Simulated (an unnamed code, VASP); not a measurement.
## Two plane-wave programs on AlAs

```
As Al
1.0
     0.00000    2.64846    2.64846
     2.64846    0.00000    2.64846
     2.64846    2.64846    0.00000
As Al
1 1
Direct
  0.00000 0.00000 0.00000
  0.50000 0.50000 0.50000
```

Measurements of this composition are mostly on another form, of space group No. 216.

Alike in both runs: task single point; functional PBE; k mesh 9 × 9 × 9; occupations fermi-dirac, width 0.05 eV; no spin polarisation.

|  | VASP | unnamed code |
| --- | --- | --- |
| version | VASP 6.6.1 | unnamed code |
| potentials or method | VASP PAW PBE potentials, release 64 (As, Al) | unnamed-code PAW |
| plane-wave cutoff (eV) | 520 | 420 |
| valence electrons in the cell | 8 | 18 |

```csv
,VASP,unnamed code,unnamed code less VASP
gap on the k mesh at the Fermi level (eV),none,none,-
pressure (GPa),0.3,0.1,-0.21
```

A gap of «none» marks a metal or a gap that the smearing closes. The two sets of potentials don't hold the same shells in valence.

Time and hardware:

- unnamed code: 1 s of wall time on 2 threads of an Arm Neoverse V1, started by `dft run input.yaml --threads 2 --pin off --max-ram 5120MiB --backend cpu --events-out ev --progress --plain --runs-dir out`.

Each time is that of a single run on a shared host, so it is rough. A run may also have computed things that aren't shown. The unnamed code was a development build.
